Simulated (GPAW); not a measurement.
Runs of GPAW 26.7.0 on HfB2. The structure is hexagonal, space group P6/mmm (No. 191). Conventional cell: a = 3.140 Å, b = 3.140 Å, c = 3.480 Å, α = 90.00°, β = 90.00°, γ = 120.00°. Around Hf (site symmetry 6/mmm) lie 12 B at 2.51 Å. B (site symmetry -6m2) is surrounded by 3 B at 1.81 Å. 

```tsv
task	level	potentials or basis	U	cell	k mesh	cutoff (eV)	smearing	eigensolver	band path	band points	optimizer	fmax	grid spacing	gap on the mesh (eV)	pressure (GPa)
electron localisation function	LDA+U	the program's PAW data sets (release 1.2.1) made for this functional, pw	Hf d U = 4 eV	as given	10 × 10 × 8	800	improved-tetrahedron-method	-	-	-	-	-	-	none	1.7
band structure	BLYP	PAW data sets generated in the run's folder for this functional, pw	-	as given	10 × 10 × 8	800	fermi-dirac 0.05 eV	davidson	GMKGALHA,LM,KH	80	-	-	-	-	7.8
relaxation of cell and atoms	PBEsol+D4	PAW data sets generated in the run's folder for this functional, pw	-	relaxed	7 × 7 × 6	800	fermi-dirac 0.05 eV	-	-	-	BFGS	0.02 eV/Å	-	none	-0.1
single point	PBE	GPAW PAW data sets (gpaw-data 1.2.1), pw	-	as given	10 × 10 × 8	800	gaussian 0.018 eV	-	-	-	-	-	-	none	2.1
single point	PBE	GPAW PAW data sets (gpaw-data 1.2.1), pw	-	as given	10 × 10 × 8	800	gaussian 0.019 eV	-	-	-	-	-	-	none	2.1
single point	LDA+U	the program's PAW data sets (release 1.2.1) made for this functional, pw	Hf d U = 5 eV	as given	10 × 10 × 8	800	fermi-dirac 0.05 eV	-	-	-	-	-	-	none	5.1
single point	RPBE	the program's PAW data sets (release 1.2.1) made for this functional, pw	-	as given	10 × 10 × 8	800	gaussian 0.05 eV	-	-	-	-	-	-	none	(a)
phonons	LDA	the program's PAW data sets (release 1.2.1) made for this functional, fd	-	atoms relaxed	10 × 10 × 8	-	fermi-dirac 0.05 eV	-	-	-	-	-	0.16 Å	none	-
```

Alike in all rows: no spin polarisation.

Q: Estimate the missing entries.

A: (a) 6.6.

Caveats: U without spin polarisation on a metal has little footing (some runs); the U is typed as a test and isn't derived for this compound (some runs); the real-space grid changes only in steps as the cell moves (some runs); pairwise dispersion overbinds metals, which lowers pressure and volume (some runs); the real-space grid adds noise to forces (some runs).

A k mesh can miss the band edges, and the runs leave out spin-orbit coupling on Hf.

A gap of «none» marks a metal or a gap under the smearing width.

Not every run made on this cell is shown here.

Timing: 8 timed runs behind this took 31 s to 13 min of wall time each (median 35 s), on one thread of Arm Neoverse V1 or Arm Neoverse V2. Among them: PBE single point (2 runs, 3 atoms), 31 s each; RPBE single point (3 atoms), 31 s; LDA+U single point (3 atoms), 37 s; BLYP band structure (3 atoms), 75 s; PBEsol+D4 cell relaxation (3 atoms), 3 min; LDA phonon run, 13 min. This isn't a like-for-like benchmark. The hosts were shared with other jobs.
